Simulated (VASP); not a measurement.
The system is LaSb.

```xyz
2
Lattice="0.0000 3.2450 3.2450 3.2450 0.0000 3.2450 3.2450 3.2450 0.0000" Properties=species:S:1:pos:R:3 pbc="T T T"
La    0.0000    0.0000    0.0000
Sb    3.2450    3.2450    3.2450
```

```yaml
Program: VASP 6.6.1
Task: single point
Functional: PBEsol
Potentials_or_basis: VASP PAW PBE potentials, release 64 (La, Sb)
Cutoff: 520 eV
k_mesh: 7 × 7 × 7
Occupations: fermi-dirac, width 0.05 eV
Spin: no spin polarisation
```

On this cell: pressure -1.0 GPa; largest force zero by symmetry; band gap on the k mesh none (metal or under the smearing width).

The same run follows on a disturbed copy (atoms moved at random, drawn with an rms of 0.05 Å):

```
La Sb
1.0
     0.00000    3.24500    3.24500
     3.24500    0.00000    3.24500
     3.24500    3.24500    0.00000
La Sb
1 1
Cartesian
  0.0264 0.0316 -0.0477
  3.2459 3.2326 3.2191
```

Q: What does the disturbed cell give?

A: The energy (extrapolated to zero smearing) moves by +2.8 meV/atom; pressure -0.9 GPa; largest force 0.197 eV/Å; band gap on the k mesh none (metal or under the smearing width).

Forces in eV/Å, atoms in the order of the input:
```
La  -0.091 -0.156  0.077
Sb   0.091  0.156 -0.077
```

Stress tensor (GPa, compression positive):
```
-0.93 -0.03  0.01
-0.03 -0.86  0.02
 0.01  0.02 -0.94
```

Caveats: the PAW data sets were made with another functional, which shifts forces and pressure a little.

Time and hardware: of two timed runs behind this (PBEsol single point; inputs of 2 atoms), the shorter took 56 s of wall time and the longer 6.2 min, on one MPI rank of AMD EPYC 7R43 (Zen 3). Launch command: `mpirun -np 1 vasp_std > vasp.out`. The hosts were shared with other jobs, which can slow a run.
